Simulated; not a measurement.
**Relaxing HfOs**

The calculation used DFT r2SCAN, scalar-relativistic, plane waves, PAW. Run with 500 eV cutoff, 16×16×16 k-mesh, Gaussian smearing of 0.10 eV, no spin polarisation.

What was changed: biaxial strain in the a-b plane, c and atoms relaxed: -3.0 %.

Spin–orbit coupling is left out, which can shift energies with elements as heavy as these.

Command:

```bash
dft run input.yaml --threads 1 --pin off --max-ram 2560MiB --backend cpu --events-out ev --progress --plain --runs-dir out
```

Input:

```yaml
crystal:
  lattice:
    - [3.1470751721, 0.0, 0.0]
    - [0.0, 3.1470751721, 0.0]
    - [0.0, 0.0, 3.302806727]
  atoms:
    - { symbol: Hf, position: [0.0, 0.0, 0.0] }
    - { symbol: Os, position: [0.5, 0.5, 0.5] }
basis:
  ecutwfc: 500
kpoints:
  mp_grid: { grid: [16, 16, 16] }
hamiltonian:
  xc: r2scan
scf:
  occupations: { method: gaussian, width: 0.1 }
output:
  forces: true
  stress: true
  eigenvalues: true
relax:
  adjacent_minimum: "off"
  f_tol: 0.008
  max_steps: 40
  cell: { stress_tol: 0.015, fix: [a, b, gamma] }
```

F is the free energy. Steps run on the plane waves of an earlier cell, but the last one, and at times one on the way, on a freshly chosen basis, so a repeated geometry can differ a little in energy. The held parts of the cell keep their stress, so P needn't end at zero.

Steps:

```tsv
step	F − F(1) (eV)	largest force component (eV/Å)	V (Å³/atom)	P (GPa)
1	0.0000	0.000	16.356	11.25
2	0.0015	0.000	16.489	9.06
3	-0.0002	0.000	16.392	10.65
4	-0.0002	0.000	16.391	10.66
5	-0.0002	0.000	16.391	10.66
```

Relaxed structure:

```cif
data_structure
_symmetry_space_group_name_H-M 'P 1'
_symmetry_Int_Tables_number 1
_cell_length_a 3.1471
_cell_length_b 3.1471
_cell_length_c 3.3099
_cell_angle_alpha 90.000
_cell_angle_beta 90.000
_cell_angle_gamma 90.000
_cell_volume 32.78
loop_
_atom_site_label
_atom_site_type_symbol
_atom_site_fract_x
_atom_site_fract_y
_atom_site_fract_z
_atom_site_occupancy
Hf1 Hf 0.00000 0.00000 0.00000 1
Os1 Os 0.50000 0.50000 0.50000 1
```

Symmetry: P4/mmm, No. 123, tetragonal system. Conventional cell: a = 3.147 Å, b = 3.147 Å, c = 3.310 Å, α = 90.00°, β = 90.00°, γ = 90.00°. Around Hf (site symmetry 4/mmm) lie 8 Os at 2.77 Å and 4 Hf at 3.15 Å. Os (site symmetry 4/mmm) is surrounded by 8 Hf at 2.77 Å and 4 Os at 3.15 Å.

The run converged. The run took 3.5 min on 1 thread of Arm Neoverse V1 (shared host), peak memory 0.69 GiB.